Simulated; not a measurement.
TaNi3 under changes of volume

One of the cells (12.033 Å³/atom); the others are scaled copies at fixed shape and fractional positions:

```
Ta Ni
1.0
     0.00000    2.55115    3.70454
     2.54639    0.00000    3.70454
     2.54639    2.55115    0.00000
Ta Ni
1 3
Direct
  0.00000 0.00000 0.00000
  0.75000 0.75000 0.75000
  0.25000 0.25000 0.25000
  0.50000 0.50000 0.50000
```

The cell comes from a database or a generator and needn't be the stable form of this composition.

| Item | Value |
| --- | --- |
| Program | unnamed code |
| Functional | r2SCAN |
| Potentials or basis | built-in PAW |
| Cutoff | 500 eV (not typed: the program's choice for these potentials) |
| k mesh | 8 × 8 × 8 |
| Occupations | fermi-dirac, width 0.05 eV |
| Spin | collinear spin, ferromagnetic start |
| Starting moments | [0.0, 1.0, 1.0, 1.0] μB |

| volume (Å³/atom) | energy over the lowest point (meV/atom) | pressure (GPa) |
| --- | --- | --- |
| 11.311 | ? | ? |
| 11.551 | 13.84 | 10.2 |
| 11.792 | 2.89 | 4.5 |
| 12.033 | 0.00 | -0.6 |
| 12.273 | 4.35 | -5.1 |
| 12.514 | 15.15 | -9.2 |
| 12.755 | 31.75 | -12.8 |

Question: What does the run at 11.311 Å³/atom give?

Answer: Energy over the lowest point 33.81 meV/atom; pressure 16.5 GPa.

Worked out: A Birch-Murnaghan fit of order 3 (a polynomial in V^(-2/3)) to the other rows has its minimum at 12.00 Å³/atom with B0 = V·E''(V) = 243 GPa and B' = 4.6 at fixed shape and positions, which overstates the stiffness. It gives 33.75 meV/atom at 11.311 Å³/atom, against the run's 33.81, and -dE/dV = 16.5 GPa, against 16.5.

Energies are extrapolated to zero smearing.

Caveats: the magnetic or orbital state may not be the lowest; the PAW data sets come from PBE, with cores solved anew for the run's functional, which leaves a small shift of forces and pressure; the starting moments weren't kept.

Run times: 7 timed runs behind this (r2SCAN single point; inputs of 4 atoms) needed 53 to 65 s of wall time each (median 58 s), on 2 threads of Arm Neoverse V2. Launch command: `dft run input.yaml --threads 2 --pin off --max-ram 5632MiB --backend cpu --events-out ev --progress --plain --runs-dir out`. The hosts were shared, so the times are rough. The program was a development build.
